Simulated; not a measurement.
# NaCuSe: starts and ends of a spin-polarised SCF

How much does the result for NaCuSe depend on the starting moments? The same cell is run from several starts. The cell (6 atoms) is NaCuSe in its deposited structure (space group P4/nmm). Source: COD entry 7221370, which need not be the ambient phase.

Program: an electronic-structure code. Level of theory: DFT PBE, PAW, plane waves, scalar-relativistic. These are calculated values, not measurements.

**1. The system as given**

Symmetry: P4/nmm, No. 129, tetragonal system. Conventional cell: a = 4.100 Å, b = 4.100 Å, c = 6.820 Å, α = 90.00°, β = 90.00°, γ = 90.00°. Se (site symmetry 4mm) has 4 Cu at 2.55 Å and 5 Na at 2.92 to 3.02 Å as nearest neighbours. Na (site symmetry 4mm) has 5 Se at 2.92 to 3.02 Å and 4 Cu at 3.14 Å as nearest neighbours. Cu (site symmetry -4m2) has 4 Se at 2.55 Å and 4 Cu at 2.90 Å as nearest neighbours.

Structure file:

```
CELL_PARAMETERS angstrom
4.10000 0.00000 0.00000
0.00000 4.10000 0.00000
0.00000 0.00000 6.82000
ATOMIC_POSITIONS crystal
Se 0.50000 0.00000 0.72300
Se 0.00000 0.50000 0.27700
Na 0.50000 0.00000 0.15100
Na 0.00000 0.50000 0.84900
Cu 0.00000 0.00000 0.50000
Cu 0.50000 0.50000 0.50000
```

Atoms are counted from 1 in the order of input.yaml (Cu6 and so on).

Planned first: parallel moments, plain SCF; opposed moments +-, plain SCF; no spin polarisation; spin on, no moments given (the program may seed its own), plain SCF. What is tried next depends on their ends.

“Plain SCF” means no search for lower states. Ends within 0.2 meV/atom and 0.1 μB count as one state.

The total moment includes the space between the atomic spheres.

**2. Parallel moments, plain SCF**

Contents of input.yaml:

```yaml
crystal:
  lattice:
    - [4.1, 0.0, 0.0]
    - [0.0, 4.1, 0.0]
    - [0.0, 0.0, 6.82]
  atoms:
    - { symbol: Se, position: [0.5, 0.0, 0.723] }
    - { symbol: Se, position: [0.0, 0.5, 0.277] }
    - { symbol: Na, position: [0.5, 0.0, 0.151] }
    - { symbol: Na, position: [0.0, 0.5, 0.849] }
    - { symbol: Cu, position: [0.0, 0.0, 0.5], spin: 1.0 }
    - { symbol: Cu, position: [0.5, 0.5, 0.5], spin: 1.0 }
magnetization:
  spin_polarized: true
hamiltonian:
  xc: pbe
  pseudopotentials: { kind: paw }
basis:
  ecutwfc: 420
kpoints:
  mp_grid: { grid: [5, 5, 3] }
scf:
  occupations: { method: fermi_dirac, width: 0.1 }
  lower_state_search: "off"
output:
  forces: true
  stress: true
```

The program printed, cut to the lines that bear on the results:

```text
[...]
Pseudopotentials: kind: paw
Pseudopotential: Se, paw, valence charge 16, recommended cutoff 420 eV (normal), Se.paw
Pseudopotential: Na, paw, valence charge 9, recommended cutoff 420 eV (normal), Na.paw
Pseudopotential: Cu, paw, valence charge 19, recommended cutoff 420 eV (normal), Cu.paw
Functional definition: PBE
[...]
Crystal: 6 atoms, lattice volume = 114.644 Å³
Basis set: ecut = 420 eV, 2255 PW (Γ), exchange–correlation on 60×60×96 points (8 copies of the dense FFT grid, shifted against one another)
Bands: 54, of which v1, the nominal top of the filled ones, is band 44 counted from 1 (43 counted from 0)
Symmetry: 16 space group operations
Space group: P4/nmm (ITA 129), of the structure as read, at distance tolerance 4.9e-5 Å
Magnetic group: BNS 129.411 (UNI 1071), of the structure as read, at distance tolerance 4.9e-5 Å
k-points: 12 of 75
[...]
Starting moments: Σ|m| = 2 μB on 2 of 6 sites
[...]
SCF iter   1: F=—  HF=-27166.307427 eV  |F-HF|=—  |Δ(HF+E_count)|=         —  Δρ=6.47e-2 (↑6.34e-2 ↓6.47e-2)  dr2=4.45e0  dr2_m=3.47e0  M=0.026 μB ∫|m|=0.354 μB  β_m=0.30  ethr=3.10e-3  ⟨swp⟩=6.9  Hψ=4488  notcnv=0
[...]
spin=Collinear: Resta preconditioning applied to the charge; magnetization (m = ρ↑ − ρ↓) channel mixes plain (no charge-response kernel on spin).
[...]
spin-set hold released at iteration 7 (site moments contracting): the magnetisation degrees of freedom join the quasi-Newton model from the next iteration; the mixer history was flushed
[...]
SCF iter  17: F=-27164.869643 eV  HF=-27164.869643 eV  |F-HF|=3.64e-11  |Δ(HF+E_count)|=  7.49e-10  Δρ=2.28e-7 (↑2.28e-7 ↓1.51e-7)  dr2=5.22e-11  dr2_m=2.81e-11  M=-0.000 μB ∫|m|=0.000 μB  ethr=2.36e-12  ⟨swp⟩=1.0  Hψ=3468  notcnv=0
WARN: the starting moments were not kept: the SCF closed with an absolute magnetisation of 9.8e-6 μB, where they sum to 2 μB in size (2 sites). That is at most 0.1 of that sum. Measured as dr2_m measures the in/out step, that magnetisation stands 1.1e-11 eV from none, at or under the [...]
SCF converged after 17 iterations
Magnetization: -0.0000 μB (44.0000 up, 44.0000 down)
Absolute magnetization: 0.0000 μB (∫|ρ↑−ρ↓|, with the PAW one-centre terms)
Spin contamination: 0.0000 ħ² per cell (⟨S²⟩ above its minimum at these occupations)
Per-site moments (μB) at R_I (Å): [(-1.13907174498176e-6, 1.0529271688832815), (-1.1390717446611766e-6, 1.0529271688832815), (1.283528327088355e-7, 1.2040710000000001), (1.2835283297211116e-7, 1.2040710000000001), (-4.786043709477269e-7, 1.0529271688832815), (-4.786043707179572e-7, [...]
Free energy (F): -27164.869643 eV
[...]
E sigma→0 (E₀):  -27164.864223 eV
Entropy (-TS):   -0.010840 eV (-1.807 meV/atom)
Fermi energy:    8.945352 eV
[...]
--- Forces (eV/Å), atoms counted from 1 ---
  atom   1  Se     0.00000000     0.00000000    -0.04210055
  atom   2  Se     0.00000000     0.00000000     0.04210055
  atom   3  Na     0.00000000     0.00000000     0.21314171
  atom   4  Na     0.00000000     0.00000000    -0.21314171
  atom   5  Cu     0.00000000     0.00000000     0.00000000
  atom   6  Cu     0.00000000     0.00000000    -0.00000000
[...]
--- Stress (GPa, compression-positive) ---
        0.116773       0.000000       0.000000
        0.000000       0.116773       0.000000
        0.000000       0.000000       0.792764
  P = ⅓ Tr σ = 0.3421 GPa (3.421 kbar)
```

Wall time 2.4 s (2 threads of an x86-64 CPU, shared host); peak memory 0.54 GiB.

Result: non-magnetic, no gap on the k-mesh.

**3. Opposed moments +-, plain SCF**

input.yaml: that of step 2 with these lines changed.

```diff
@@ -11,3 +11,3 @@
     - { symbol: Cu, position: [0.0, 0.0, 0.5], spin: 1.0 }
-    - { symbol: Cu, position: [0.5, 0.5, 0.5], spin: 1.0 }
+    - { symbol: Cu, position: [0.5, 0.5, 0.5], spin: -1.0 }
 magnetization:
```

The program printed, cut to the lines that bear on the results:

```text
[... 13 lines as in an earlier run ...]
Symmetry: 8 space group operations
Space group: P-4m2 (ITA 115), of the structure as read, at distance tolerance 4.9e-5 Å
Magnetic group: BNS 129.418 (UNI 1078), of the structure as read, at distance tolerance 4.9e-5 Å
k-points: 12 of 75 (time reversal used)
[... 8 lines as in an earlier run ...]
Starting moments: Σ|m| = 2 μB on 2 of 6 sites
Starting magnetic order: antiferromagnet; an inversion exchanges its spin sublattices: spin-degenerate at every k-point
[... 2 lines as in an earlier run ...]
SCF iter   1: F=—  HF=-27166.316324 eV  |F-HF|=—  |Δ(HF+E_count)|=         —  Δρ=6.33e-2 (↑6.33e-2 ↓6.33e-2)  dr2=4.45e0  dr2_m=3.36e0  M=0.000 μB ∫|m|=0.270 μB  β_m=0.30  ethr=3.10e-3  ⟨swp⟩=6.5  Hψ=4364  notcnv=0
[...]
[... 1 line as in an earlier run ...]
[...]
spin-set hold released at iteration 7 (site moments contracting): the magnetisation degrees of freedom join the quasi-Newton model from the next iteration; the mixer history was flushed
[...]
WARN: the starting moments were not kept: the SCF closed with an absolute magnetisation of 1.4e-5 μB, where they sum to 2 μB in size (2 sites). That is at most 0.1 of that sum. Measured as dr2_m measures the in/out step, that magnetisation stands 2.8e-11 eV from none, at or under the [...]
SCF converged after 17 iterations
Magnetization: 0.0000 μB (44.0000 up, 44.0000 down)
Absolute magnetization: 0.0000 μB (∫|ρ↑−ρ↓|, with the PAW one-centre terms)
Spin contamination: 0.0000 ħ² per cell (⟨S²⟩ above its minimum at these occupations)
Per-site moments (μB) at R_I (Å): [(2.4950557338824217e-8, 1.0529271688832815), (2.4950557203439305e-8, 1.0529271688832815), (-2.130850643489752e-9, 1.2040710000000001), (-2.1308502914956275e-9, 1.2040710000000001), (-4.3922335860371145e-7, 1.0529271688832815), (4.389513061444938e-7, [...]
Free energy (F): -27164.869643 eV
[...]
E sigma→0 (E₀):  -27164.864223 eV
Entropy (-TS):   -0.010840 eV (-1.807 meV/atom)
Fermi energy:    8.945350 eV
[... 28 lines left out: energy terms, forces, stress ...]
```

Run time: 3.5 s. Hardware: 2 threads of an x86-64 CPU, shared host; peak memory 0.5 GiB.

The run ends in the same state as step 2 (non-magnetic); it took 17 iterations.

**4. No spin polarisation**

input.yaml: that of step 3 with these lines changed.

```diff
@@ -10,6 +10,4 @@
     - { symbol: Na, position: [0.0, 0.5, 0.849] }
-    - { symbol: Cu, position: [0.0, 0.0, 0.5], spin: 1.0 }
-    - { symbol: Cu, position: [0.5, 0.5, 0.5], spin: -1.0 }
-magnetization:
-  spin_polarized: true
+    - { symbol: Cu, position: [0.0, 0.0, 0.5] }
+    - { symbol: Cu, position: [0.5, 0.5, 0.5] }
 hamiltonian:
```

The program printed, cut to the lines that bear on the results:

```text
[... 12 lines as in an earlier run ...]
Bands: 50, of which v1, the nominal top of the filled ones, is band 44 counted from 1 (43 counted from 0)
[... 10 lines as in an earlier run ...]
[...]
[... 2 lines as in an earlier run ...]
SCF iter   1: F=—  HF=-27164.870313 eV  |F-HF|=—  |Δ(HF+E_count)|=         —  Δρ=2.20e-3  dr2=7.04e-3  ethr=1.77e-3  ⟨swp⟩=5.8  Hψ=1970  notcnv=0
[...]
SCF iter   8: F=-27164.869643 eV  HF=-27164.869643 eV  |F-HF|=2.82e-9  |Δ(HF+E_count)|=   9.00e-9  Δρ=3.08e-6  dr2=9.52e-9  ethr=1.14e-10  ⟨swp⟩=4.0  Hψ=2094  notcnv=0
[...]
SCF converged after 8 iterations
Free energy (F): -27164.869643 eV
[...]
E sigma→0 (E₀):  -27164.864223 eV
Entropy (-TS):   -0.010840 eV (-1.807 meV/atom)
Fermi energy:    8.945335 eV
[... 28 lines left out: energy terms, forces, stress ...]
```

Run time: 0.78 s. Hardware: 2 threads of an x86-64 CPU, shared host; peak memory 0.49 GiB.

The run ends in the same state as step 2 (non-magnetic); it took 8 iterations.

**5. Spin on, no moments given (the program may seed its own), plain SCF**

input.yaml: that of step 4 with these lines changed.

```diff
@@ -25 +25,3 @@
   stress: true
+magnetization:
+  spin_polarized: true
```

The program printed, cut to the lines that bear on the results:

```text
[... 12 lines as in an earlier run ...]
Bands: 53, of which v1, the nominal top of the filled ones, is band 44 counted from 1 (43 counted from 0)
[... 10 lines as in an earlier run ...]
[...]
[... 2 lines as in an earlier run ...]
SCF iter   1: F=—  HF=-27166.822009 eV  |F-HF|=—  |Δ(HF+E_count)|=         —  Δρ=2.95e-2 (↑2.95e-2 ↓2.95e-2)  dr2=5.30e0  dr2_m=0.00e0  M=0.000 μB ∫|m|=0.000 μB  β_m=0.30  ethr=3.10e-3  ⟨swp⟩=6.2  Hψ=2066  notcnv=0
[...]
[... 1 line as in an earlier run ...]
[...]
SCF iter  14: F=-27164.869643 eV  HF=-27164.869643 eV  |F-HF|=9.35e-9  |Δ(HF+E_count)|=   3.89e-7  Δρ=4.96e-6 (↑4.96e-6 ↓4.96e-6)  dr2=9.49e-8  dr2_m=0.00e0  M=0.000 μB ∫|m|=0.000 μB  ethr=1.14e-10  ⟨swp⟩=3.1  Hψ=2266  notcnv=0
[...]
SCF converged after 14 iterations
Magnetization: 0.0000 μB (44.0000 up, 44.0000 down)
Absolute magnetization: 0.0000 μB (∫|ρ↑−ρ↓|)
Spin contamination: 0.0000 ħ² per cell (⟨S²⟩ above its minimum at these occupations)
Per-site moments (μB) at R_I (Å): [(0.0, 1.0529271688832815), (0.0, 1.0529271688832815), (0.0, 1.2040710000000001), (0.0, 1.2040710000000001), (0.0, 1.0529271688832815), (0.0, 1.0529271688832815)]
Free energy (F): -27164.869643 eV
[...]
E sigma→0 (E₀):  -27164.864223 eV
Entropy (-TS):   -0.010840 eV (-1.807 meV/atom)
Fermi energy:    8.945396 eV
[... 28 lines left out: energy terms, forces, stress ...]
```

It took 1.3 s on 2 threads of an x86-64 CPU, shared host; peak memory 0.52 GiB.

This is the state of step 2 again (non-magnetic), after 14 iterations.

**6. Parallel moments scaled by 0.03, plain SCF**

input.yaml: that of step 5 with these lines changed.

```diff
@@ -10,4 +10,6 @@
     - { symbol: Na, position: [0.0, 0.5, 0.849] }
-    - { symbol: Cu, position: [0.0, 0.0, 0.5] }
-    - { symbol: Cu, position: [0.5, 0.5, 0.5] }
+    - { symbol: Cu, position: [0.0, 0.0, 0.5], spin: 0.03 }
+    - { symbol: Cu, position: [0.5, 0.5, 0.5], spin: 0.03 }
+magnetization:
+  spin_polarized: true
 hamiltonian:
@@ -25,3 +27 @@
   stress: true
-magnetization:
-  spin_polarized: true
```

The program printed, cut to the lines that bear on the results:

```text
[... 25 lines as in an earlier run ...]
Starting moments: Σ|m| = 0.06 μB on 2 of 6 sites
[... 2 lines as in an earlier run ...]
SCF iter   1: F=—  HF=-27166.729206 eV  |F-HF|=—  |Δ(HF+E_count)|=         —  Δρ=2.85e-2 (↑2.84e-2 ↓2.85e-2)  dr2=4.44e0  dr2_m=3.08e-3  M=0.001 μB ∫|m|=0.010 μB  β_m=0.30  ethr=3.10e-3  ⟨swp⟩=6.2  Hψ=4162  notcnv=0
[...]
[... 1 line as in an earlier run ...]
[...]
spin-set hold released at iteration 7 (site moments contracting): the magnetisation degrees of freedom join the quasi-Newton model from the next iteration; the mixer history was flushed
[...]
SCF iter  16: F=-27164.869643 eV  HF=-27164.869643 eV  |F-HF|=3.64e-11  |Δ(HF+E_count)|=  7.97e-10  Δρ=4.60e-7 (↑4.60e-7 ↓4.16e-7)  dr2=6.91e-10  dr2_m=1.13e-12  M=-0.000 μB ∫|m|=0.000 μB  ethr=1.07e-11  ⟨swp⟩=2.0  Hψ=3203  notcnv=0
WARN: the starting moments were not kept: the SCF closed with an absolute magnetisation of 1.6e-6 μB, where they sum to 0.06 μB in size (2 sites). That is at most 0.1 of that sum. Measured as dr2_m measures the in/out step, that magnetisation stands 4.2e-13 eV from none, at or under the [...]
SCF converged after 16 iterations
Magnetization: -0.0000 μB (44.0000 up, 44.0000 down)
Absolute magnetization: 0.0000 μB (∫|ρ↑−ρ↓|, with the PAW one-centre terms)
Spin contamination: 0.0000 ħ² per cell (⟨S²⟩ above its minimum at these occupations)
Per-site moments (μB) at R_I (Å): [(-1.6607194473331193e-7, 1.0529271688832815), (-1.660719447434632e-7, 1.0529271688832815), (1.9615946804598897e-8, 1.2040710000000001), (1.9615946677366396e-8, 1.2040710000000001), (-1.0234658130346399e-7, 1.0529271688832815), (-1.0234658125680114e-7, [...]
Free energy (F): -27164.869643 eV
[...]
E sigma→0 (E₀):  -27164.864223 eV
Entropy (-TS):   -0.010840 eV (-1.807 meV/atom)
Fermi energy:    8.945350 eV
[... 28 lines left out: energy terms, forces, stress ...]
```

It took 2.3 s on 2 threads of an x86-64 CPU, shared host; peak memory 0.53 GiB.

This is the state of step 2 again (non-magnetic), after 16 iterations.

(Continued in part 2 of 2.)
